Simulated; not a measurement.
This script makes a convergence test of the k-point mesh of YbH2, space group Fm-3m with the program's Python interface.

`kconv.py`
```python
import warnings

import dft


def main() -> None:
    warnings.simplefilter("ignore", dft.DeckWarning)

    crystal = (
        dft.Lattice.fcc(5.26)
        .space_group(225)
        .atom("Yb", (0.0, 0.0, 0.0))
        .atom("H", (0.25, 0.75, 0.75))
        .primitive()
    )

    calc = (
        crystal.calculation()
        .functional("PBEsol", dispersion="d3bjatm")
        .basis(24 * dft.Ha, xc_grid=2)
        .occupations("Fermi-Dirac", width=0.15)
        .initial_density(normalization="cell")
        .scf(lower_state_search="off")
    )

    rows = []
    for value in [1.0, 0.6, 0.4, 0.3]:
        report = calc.kpoints(spacing=value).run(threads=1).report
        rows.append((value, report["free_energy_ev"] / len(report["lattice"]["sites"]), report["n_iterations"], report["n_kpoints"]))

    print("spacing (1/A)   F/atom (eV)    iterations      k-points")
    for row in rows:
        print(f"{str(row[0]):>12s}  {row[1]:12.5f}  {row[2]:12d}  {row[3]:12d}")

    for row in rows[:-1]:
        shift = 1000 * (row[1] - rows[-1][1])
        print(f"{row[0]}: {shift:+.2f} meV/atom" + ("  (within 1 meV)" if abs(shift) < 1 else ""))


if __name__ == "__main__":
    main()
```

How fast does the energy converge with the mesh (threshold 1 meV an atom)?

From a spacing of 0.6 (4×4×4) on it stays within 1 meV an atom of the value at a spacing of 0.3 (7×7×7); the first row (a spacing of 1.0 (3×3×3)) is off by 29.6 meV and the last but one by 0.31 meV. This holds for F at a smearing of 0.15 eV; a narrower one needs a denser mesh.

What the script printed:

```console
$ python kconv.py
spacing (1/A)   F/atom (eV)    iterations      k-points
         1.0   -4570.05766             9             4
         0.6   -4570.08627             8             8
         0.4   -4570.08755            10            16
         0.3   -4570.08724            10            20
1.0: +29.58 meV/atom
0.6: +0.97 meV/atom  (within 1 meV)
0.4: -0.31 meV/atom  (within 1 meV)
```

Notes:
- Semilocal functionals put the nearly full 4f shell of Yb too close to the Fermi level.
- Dispersion corrections can be off by several per cent in the lattices of metals, and by several GPa in the pressure at a fixed cell.
- The smearing is wide enough that free energy and stress hold a thermal part of the electrons.
- The structure is a deposited one; some such entries were measured under pressure or heat, so a shift against it needn't be the functional's error alone.
- Shifts are counted from the finest mesh, which is itself no proven limit.
- It ran for 6.1 s on 1 thread of Arm Neoverse V2, with other jobs on the host, peak memory 0.36 GiB.

(Lines on the test bed's own set-up are left out of the output.)
